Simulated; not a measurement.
**KMgF3: the effect of target pressure**

Crystal: KMgF3.

```
K Mg F
1.0
     3.98590    0.00000    0.00000
     0.00000    3.98590    0.00000
     0.00000    0.00000    3.98590
K Mg F
1 1 3
Direct
  0.50000 0.50000 0.50000
  0.00000 0.00000 0.00000
  0.00000 0.00000 0.50000
  0.00000 0.50000 0.00000
  0.50000 0.00000 0.00000
```

Alike in all runs:

| Property | Result |
| --- | --- |
| Program | unnamed code |
| Task | relaxation of cell and atoms |
| Functional | r2SCAN |
| Potentials or basis | built-in PAW |
| Cutoff | 500 eV (not typed: the program's choice for these potentials) |
| k mesh | 7 × 7 × 7 |
| Occupations | fermi-dirac, width 0.05 eV |
| Spin | no spin polarisation |

Each run relaxes the cell or the atoms first.

Question: One run gave: relaxed volume 11.39 Å³/atom; gap on the mesh 9.20 eV. Which target pressure did it use?
A. 2 GPa
B. 5 GPa
C. 0 GPa
D. 10 GPa
E. 30 GPa

Answer: D.

```csv
target pressure,relaxed volume (Å³/atom),gap on the mesh (eV)
0 GPa,12.62,8.33
2 GPa,12.31,8.53
5 GPa,11.92,8.80
10 GPa,11.39,9.20
20 GPa,10.61,9.87
30 GPa,10.03,10.45
```

Caveats: odd divisions of the mesh miss points on the zone boundary, where band edges often lie, so the gap on the mesh can be too wide; the plane-wave basis is chosen anew once the cell has moved, so the energies of steps on either side of that aren't comparable; the PAW data sets come from PBE, with cores solved anew for the run's functional, which leaves a small shift of forces and pressure; the volume moved by over 15 % (some runs).

A k mesh can miss the band edges.

Run times: 6 timed runs behind this (r2SCAN cell relaxation; inputs of 5 atoms) took 7.9 to 17 s of wall time each (median 12 s), on 2 threads of Arm Neoverse V2. Launch command: `dft run input.yaml --threads 2 --pin off --max-ram 5632MiB --backend cpu --events-out ev --progress --plain --runs-dir out`. The hosts were shared, and the program was a development build.
